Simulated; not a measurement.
Input and command of a plane-wave DFT calculation:

```yaml
crystal:
  lattice:
    - [3.0414169191, 0.0, 0.0]
    - [-1.5207084595, 2.6339443154, 0.0]
    - [0.0, 0.0, 5.1783952955]
  atoms:
    - { symbol: Al, position: [0.0, 0.0, 0.9995151741] }
    - { symbol: Ga, position: [0.6666666667, 0.3333333333, 0.4972036836] }
    - { symbol: "N", position: [0.6666666667, 0.3333333333, 0.1128430099] }
    - { symbol: "N", position: [0.0, 0.0, 0.6268381424] }
basis:
  ecutwfc: 420
kpoints:
  mp_grid: { grid: [12, 12, 6] }
hamiltonian:
  xc: lda
scf:
  occupations: { method: gaussian, width: 0.05 }
output:
  forces: true
  stress: true
  eigenvalues: true
```

```bash
dft run input.yaml --threads 2 --pin off --max-ram 5120MiB --backend cpu --events-out ev --progress --plain --runs-dir out
```

Processor: Intel(R) Xeon(R) Processor @ 2.50GHz (Skylake/Cascade Lake), 2 threads, on a host shared with other jobs.

Q: How long does it run, and how much memory does it take?

A: About 8.2 s on 2 threads of Intel(R) Xeon(R) Processor @ 2.50GHz (Skylake/Cascade Lake) (shared host), peak memory 0.4 GiB. It solves 17 bands at 100 k points (the mesh reduced by the symmetry that the task leaves, which can be less than the crystal's) with about 785 plane waves, in 6 SCF iterations.
